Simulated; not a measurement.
Starting structure, N put at a hollow Ge-Pt-Pt site (Ge$_{2}$Pt, Pnnm (No. 58), (0 1 0) face):

```xyz
13
Lattice="2.9981 0.0000 0.0000 0.0000 5.8248 0.0000 0.0000 0.0000 30.0111" Properties=species:S:1:pos:R:3 pbc="T T T"
Ge    0.0000    0.9861    8.5000
Pt    1.4990    2.9124    9.3008
Ge    0.0000    4.8388   10.1016
Ge    1.4990    1.9264   11.6365
Pt    0.0000    0.0000   12.4373
Ge    1.4990    3.8985   13.2381
Ge    0.0000    0.9845   14.7707
Pt    1.4990    2.8942   15.5665
Ge    0.0000    4.8112   16.3383
Ge    1.4990    1.9369   17.9242
Pt    0.0000   -0.0028   18.5938
Ge    1.4990    3.9829   19.4266
N     1.4990    5.2090   20.9066
```

Computed with DFT PBE, scalar-relativistic, plane waves, PAW. Cutoff 420 eV; k points 10×5×1 on the computed 13-atom cell (Γ-centred); Gaussian smearing, width 0.10 eV; no spin polarisation. A dipole correction removes the field between periodic images along c.

Atoms 1, 2, 3, 4, 5, 6 (counted from 1) are held. The cell is fixed. Force threshold 0.03 eV/Å.

```
step E − E_final (eV) largest force (eV/Å)
   1             1.757                 1.920
   2             1.461                 1.360
   3             1.193                 1.031
   4             0.903                 0.767
   5             0.702                 1.040
   6             0.528                 0.600
   7             0.393                 0.718
   8             0.223                 0.729
   9             0.111                 0.589
  10             0.043                 0.406
  11             0.005                 0.156
  12             0.000                 0.097
  13             0.000                 0.026
  14             0.000                 0.026
```

(1) What is the final structure?

The end is the local minimum or symmetric point that this start leads to. Slab atoms move by up to 1.3 Å, so the face has restacked or been rebuilt, and the fall in energy includes that.

Spin–orbit coupling is left out, which can shift energies with elements as heavy as these. Spin polarisation was left out, and a magnetic state may lie lower.

## Answers

(1)
```
CELL_PARAMETERS angstrom
2.99810 0.00000 0.00000
0.00000 5.82482 0.00000
0.00000 0.00000 30.01111
ATOMIC_POSITIONS crystal
Ge 0.00000 0.16929 0.28323
Pt 0.50000 0.50000 0.30991
Ge 0.00000 0.83071 0.33660
Ge 0.50000 0.33071 0.38774
Pt 0.00000 0.00000 0.41442
Ge 0.50000 0.66929 0.44111
Ge 0.00000 0.16959 0.49136
Pt 0.50000 0.49547 0.51952
Ge 0.00000 0.82920 0.54241
Ge 0.50000 0.30870 0.59579
Pt 0.00000 0.96016 0.62019
Ge 0.50000 0.51376 0.67316
N 0.50000 0.81822 0.65313
```

Cost: 1 run of about 66 core-minutes, on Arm Neoverse N1 (shared hosts).